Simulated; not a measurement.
## TiO: how the energy converges with the cutoff

TiO, P1, a = 2.852 Å, b = 2.887 Å, c = 5.637 Å, α, β, γ = 90.6°, 89.0°, 120.3°. The program: r2SCAN, PAW, cutoff varied, Γ-centred 12×12×6 mesh on 4 atoms, Gaussian smearing 0.10 eV; no spin polarisation. Single points at one geometry with displaced atoms, the cutoff alone changed; ΔE is the energy at zero smearing over the run at 600 eV. The runs up to 350 eV lie under the cutoff recommended for these PAW datasets.

```
cutoff (eV)  ΔE (meV/atom)
        200              ?
        250        1376.80
        300         276.74
        350          44.59
        500           2.39
```

**Question.** Assume ΔE falls exponentially with the cutoff, fit y = ln ΔE against x, the cutoff in eV, to the other rows, and predict the missing value.

**Answer.** y = 7.228, 5.623, 3.798, 0.871. Means x = 350.0, y = 4.3800; Σ(Δx)² = 35000, ΣΔxΔy = -873.3; the slope is their ratio. y = 13.11 − 0.02495 x, a factor of ten per 92 eV. At 200 eV this gives ΔE = 3361.02 meV/atom. The run gave 5523.97, a ratio of 0.61. Between neighbouring rows the decay runs from a factor of ten per 63 eV to one per 118 eV, so one exponential is only a rough guide. The fast fall gives way to a slow tail, so a fit to low cutoffs promises convergence too early. The reference at 600 eV isn't the complete basis: by the fit it lies 0.16 meV/atom above it, and every ΔE is lowered by that much, or by more if the decay slows beyond the rows, as it often does.

This form isn't the usual stable structure of the compound.

Time and hardware: 6 of the runs behind this (r2SCAN single point; inputs of 4 atoms) needed 27 s to 1.7 min of wall time each (median 48 s), on one thread of Arm Neoverse V2. Launch command: `dft run input.yaml --threads 1 --pin off --max-ram 2560MiB --backend cpu --events-out ev --progress --plain --runs-dir out`. The hosts were shared with other jobs. The program was a development build.
